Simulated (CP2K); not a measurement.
## PdRh under changes of volume

One of the cells (14.811 Å³/atom); the others are scaled copies at fixed shape and fractional positions:

```
CELL_PARAMETERS angstrom
4.76902 0.00000 0.00000
3.97127 2.64056 0.00000
3.97127 1.19977 2.35225
ATOMIC_POSITIONS crystal
Pd 0.00000 0.00000 0.00000
Rh 0.50000 0.50000 0.50000
```

The cell comes from a database or a generator and needn't be the stable form of this composition.

| Item | Value |
| --- | --- |
| Program | CP2K 2026.2 |
| Functional | PBE |
| Potentials or basis | POTENTIAL_UZH Pd GTH-PBE-q18, Rh GTH-PBE-q17; TZVP-MOLOPT-PBE-GTH basis |
| Density cutoff | 6803 eV |
| k mesh | 11 × 11 × 11 |
| Occupations | fermi-dirac, width 0.05 eV |
| Spin | no spin polarisation |

```tsv
volume (Å³/atom)	energy over the lowest point (meV/atom)	pressure (GPa)
14.218	15.49	9.2
14.515	3.34	4.2
14.811	0.00	-0.3
15.107	?	?
15.403	15.64	-7.7
```

Task: What does the run at 15.107 Å³/atom give?

Result: Energy over the lowest point 4.41 meV/atom; pressure -4.2 GPa.

Worked out: A Birch-Murnaghan fit of order 2 (a polynomial in V^(-2/3)) to the other rows has its minimum at 14.79 Å³/atom with B0 = V·E''(V) = 211 GPa at fixed shape and positions, which overstates the stiffness. It gives 4.29 meV/atom at 15.107 Å³/atom, against the run's 4.41, and -dE/dV = -4.3 GPa, against -4.2.

Energies are extrapolated to zero smearing.

Caveats: the basis of atomic orbitals isn't converged, which shifts pressures, moduli and gaps.

Time and hardware: 5 timed runs behind this (PBE single point; inputs of 2 atoms) took 6.1 to 12 min of wall time each (median 6.6 min), on one thread of Intel Xeon Platinum 8375C (Ice Lake). Launch command: `OMP_NUM_THREADS=1 cp2k.psmp -i pdrh_eos.inp -o pdrh_eos.out`. The hosts were shared with other jobs, which can slow a run.
